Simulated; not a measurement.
**Rb4CdCl6: a ladder of calculations**

Cell of run 1: a Materials Project structure (computed, not necessarily an observed phase).

Space group R-3c:H (No. 167); a = 12.5006, c = 15.6132 Å, γ = 120.00°.

```
site  Wyckoff  site symmetry       x       y       z
 Rb1       6a             32  0.0000  0.0000  0.7500
 Rb3      18e             .2  0.6667  0.7097  0.5833
  Cd       6b            -3.  0.0000  0.0000  0.5000
  Cl      36f              1  0.5089  0.1457  0.4322
```

One atom of each set is listed; the run and its k-mesh use a cell of 22 atoms with edges of 8.90, 8.90, 8.90 Å.

All runs are DFT with the program (plane waves and PAW, scalar-relativistic unless spin–orbit coupling is named, Γ-centred meshes, Fermi–Dirac smearing where given) in this cell.

Run 1: PBE, atoms as given; 420 eV, 3×3×3 k-points, smearing 0.02 eV.
Run 2: r2SCAN, atoms as given; 500 eV, 3×3×3 k-points, smearing 0.02 eV.
Run 3: PBE, gradients read without the response of the cores, atoms as given; 420 eV, 3×3×3 k-points, smearing 0.02 eV.

| run | Rb1 V_zz (η) | Rb3 V_zz (η) | Cl V_zz (η) |
| --- | --- | --- | --- |
| 1 | -5.57 (0.00) | -2.86 (0.10) | 7.01 (0.13) |
| 2 | ? | ? | ? |
| 3 | -5.41 (0.00) | -2.78 (0.10) | 6.91 (0.13) |

V_zz in 10²¹ V/m²; 3 of the 4 sets of like atoms are followed.

Q: Estimate the row of run 2.

A: Rb1: -5.68 (0.00); Rb3: -2.90 (0.08); Cl: 6.46 (0.15). It lies nearest to run 3, from whose tensors on these sites it differs by 0.45 at most (largest principal value of the difference, on Cl). Taken one at a time, the functional (r2SCAN with its higher cutoff) moves the tensors on these sites by up to 0.55 (largest principal value of the change, on Cl), the response of the cores by 0.16 (Rb1).

Without spin–orbit coupling (the program notes it for Cd and Rb) the gradients can shift by some per cent, and by up to a factor of two, as the program warns.

Cost: 3 timed runs behind this (inputs of 22 atoms) took 42 s to 1.9 min of wall time each, on one thread of Arm Neoverse V2. Launch command: `dft run input.yaml --threads 1 --pin off --max-ram 2560MiB --backend cpu --events-out ev --progress --plain --runs-dir out`. The hosts were shared, and the program was a development build.
